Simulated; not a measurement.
# Is this GdO result the lowest state?

The cell (4 atoms) is GdO as a measured crystal structure (space group F-43m, primitive cell doubled). Source: COD entry 1539084, which need not be the ambient phase.

The calculation used DFT, r2SCAN, PAW, plane waves, scalar-relativistic in a development build ahead of 0.2.0.

```yaml
crystal:
  lattice:
    - [5.4, 2.7, 2.7]
    - [2.7, 5.4, 2.7]
    - [2.7, 2.7, 5.4]
  atoms:
    - { symbol: Gd, position: [0.0, 0.0, 0.0] }
    - { symbol: Gd, position: [0.5, 0.5, 0.5] }
    - { symbol: O, position: [0.375, 0.375, 0.375] }
    - { symbol: O, position: [0.875, 0.875, 0.875] }
hamiltonian:
  xc: r2scan
  pseudopotentials: { kind: paw }
basis:
  ecutwfc: 500
kpoints:
  mp_grid: { grid: [6, 6, 6] }
scf:
  occupations: { method: fermi_dirac, width: 0.1 }
  lower_state_search: "off"
output:
  forces: true
  stress: true
magnetization:
  spin_polarized: true
```

It took 21 s on 2 threads of x86-64 server CPU, on a shared host, peak memory 0.67 GiB.

The end of the output:

```
SCF converged after 13 iterations
Magnetization: 15.8175 μB (31.9088 up, 16.0912 down)
Absolute magnetization: 15.8213 μB (∫|ρ↑−ρ↓|, with the PAW one-centre terms)
Spin contamination: 0.0244 ħ² per cell (⟨S²⟩ above its minimum at these occupations)
Per-site moments (μB) at R_I (Å): [(7.0209, 0.9645), (7.0209, 0.9645), (0.0346, 0.9645), (0.0346, 0.9645)]
Free energy (F): -19836.007707 eV
Harris-Foulkes:  -19836.007708 eV  (|F-HF|=1.87e-9)
Internal energy: -19835.974284 eV  (E = F + TS)
E sigma→0 (E₀):  -19835.990996 eV
Entropy (-TS):   -0.033423 eV (-8.356 meV/atom)
Fermi energy:    12.417763 eV
--- Forces (eV/Å), atoms counted from 1 ---
  atom   1  Gd     0.00354169     0.00354169     0.00354169
  atom   2  Gd     0.00354169     0.00354169     0.00354169
  atom   3  O     -0.00353095    -0.00353095    -0.00353095
  atom   4  O     -0.00353095    -0.00353095    -0.00353095
--- Stress (GPa, compression-positive) ---
       -2.299417      -0.011892      -0.011892
       -0.011892      -2.299417      -0.011892
       -0.011892      -0.011892      -2.299417
  P = ⅓ Tr σ = -2.2994 GPa (-22.994 kbar)
```

The mesh is too coarse to rank close states of a metal with certainty: differences of some tens of meV/atom may change, at times in sign.

No moments are typed, so the program seeds parallel moments of its own.

Site moments are taken inside atomic spheres and don't add up to the total.

Task: Has the SCF ended in the lowest solution? If not, by how much is it too high?

Result: No lower state turned up: it is the lowest of 4 states reached by 15 converged runs, and the next lies 3.2 meV/atom higher (antiferromagnetic, site moments Gd1 6.93, Gd2 -6.93 μB, total 0.00 μB per cell, a gap of 0.50 eV on the k-mesh). That doesn't prove a ground state. States within about 5 meV/atom are too close for this mesh, smearing and search to settle their order. This multiple of the primitive cell fits some opposed orders; other multiples fit others. Orders that need a larger cell or non-collinear spins weren't tried.
